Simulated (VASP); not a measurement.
# Ge, relaxation with set parts of the cell free: which settings are enough?

Ge, sheet, 2 atoms in the cell. PBE, constrained relaxation; PAW potentials Ge_d (PBE set). VASP 6.6.1.

Wanted: in-plane lengths a, b within 0.2 %.

The series start from Vacuum (Å): 12; Cutoff ENCUT (eV): 400; k mesh: 5 × 5 × 1; EDIFFG: -0.01. Each series keeps the choices made before it, and each single choice may use up half of a tolerance. Times cover all steps of a run.

## Vacuum (Å)

| Vacuum (Å) | In-plane lengths a, b, largest deviation against the largest value | Time (s) |
|---|---|---|
| 8 | 0.019 % | 31 |
| 12 | 0.0042 % | 61 |
| 16 | 0.014 % | 60 |
| 20 (reference) | 0 % | 86 |

Chosen: 8, the loosest value from which every tighter one stays within half of the tolerance.

## Cutoff ENCUT (eV)

| Cutoff ENCUT (eV) | In-plane lengths a, b, largest deviation against the largest value | Time (s) |
|---|---|---|
| 250 | 5.6 % | 46 |
| 300 | 0.61 % | 27 |
| 350 | 0.0049 % | 30 |
| 400 | 0.18 % | 31 |
| 450 | 0.16 % | 38 |
| 500 | 0.028 % | 36 |
| 550 (reference) | 0 % | 39 |

Chosen: 500.

## k mesh

| k mesh | In-plane lengths a, b, largest deviation against the largest value | Time (s) |
|---|---|---|
| 3 × 3 × 1 | 1.8 % | 43 |
| 4 × 4 × 1 | 0.13 % | 30 |
| 5 × 5 × 1 | 0.054 % | 36 |
| 6 × 6 × 1 | 0.058 % | 44 |
| 9 × 9 × 1 (reference) | 0 % | 83 |

Chosen: 5 × 5 × 1.

## EDIFFG

| EDIFFG | In-plane lengths a, b, largest deviation against the largest value | Time (s) |
|---|---|---|
| -0.05 | 0.31 % | 24 |
| -0.02 | 0.028 % | 37 |
| -0.01 | 0.037 % | 36 |
| -0.005 (reference) | 0 % | 50 |

Chosen: -0.02.

## All choices together

| Input | In-plane lengths a, b, largest deviation against the largest value |
|---|---|
| cell relaxed without constraints, so the vacuum is free to shrink (naive) | 0.13 % |
| chosen settings | 0.1 % |
| reference settings throughout | 0 % |

The tolerance is met.

Values of the reference run: In-plane lengths a, b: 4.042, 4.042 Å.

## The input

INCAR.step1:
```
SYSTEM = Ge
PREC     = Accurate       ! precision mode
ENCUT    = 500            ! plane-wave cutoff, eV
EDIFF    = 1E-7           ! SCF threshold, eV
ISMEAR   = 1              ! smearing method
SIGMA    = 0.1            ! smearing width, eV
LREAL    = .False.        ! projectors in reciprocal space
LASPH    = .True.         ! aspherical terms in the spheres
NELM     = 100            ! most SCF steps
ALGO     = Normal         ! electronic algorithm
LWAVE    = .False.        ! write WAVECAR
LCHARG   = .False.        ! write CHGCAR
IBRION   = 2              ! ionic algorithm
NSW      = 50             ! ionic steps
ISIF     = 3              ! what is computed and relaxed
EDIFFG   = -0.02          ! ionic threshold
POTIM    = 0.5            ! step
LATTICE_CONSTRAINTS= .TRUE. .TRUE. .FALSE.
ISYM     = 0            
KPAR     = 2             
```

INCAR.step3, as INCAR.step1 but for:
```
- IBRION = 2
- NSW = 50
- ISIF = 3
- EDIFFG = -0.02
- POTIM = 0.5
- LATTICE_CONSTRAINTS = .TRUE. .TRUE. .FALSE.
+ NSW = 0
+ ISIF = 2
```

KPOINTS:
```
Automatic mesh
0
Gamma
  5 5 1
  0 0 0
```

POSCAR.step1:
```
Ge
1.0
    4.1314130000      0.0000000000      0.0000000000
    2.0657060000      3.5779080000      0.0000000000
    0.0000000000      0.0000000000      8.6855520000
Ge
2
Direct
    0.0048380000     -0.0002760000      0.5394651000
    0.6618290000      0.6669420000      0.4605349000
```

POSCAR.step3:
```
Ge
1.0
    4.0401792835     -0.0030747714      0.0000000000
    2.0174387280      3.4978607537      0.0000000000
    0.0000000000      0.0000000000      8.6855520000
Ge
2
Direct
    0.0002989380      0.9999502660      0.5392279042
    0.6663680620      0.6667157340      0.4607720958
```

Commands (each step's output is kept before the next begins):
```
cat potpaw_PBE.64/Ge_d/POTCAR > POTCAR
cp INCAR.step1 INCAR
cp POSCAR.step1 POSCAR
mpirun -np 4 vasp_std > vasp.out
cp CONTCAR POSCAR
mpirun -np 4 vasp_std > vasp.out
# POSCAR: the CONTCAR of the step before
cp INCAR.step3 INCAR
cp POSCAR.step3 POSCAR
mpirun -np 4 vasp_std > vasp.out
```

The naive input happens to agree within the tolerance here, in 356 s.

The chosen input took VASP 6.6.1 37 s on 4 cores (Intel Xeon 6975P-C (Granite Rapids)), a shared host.
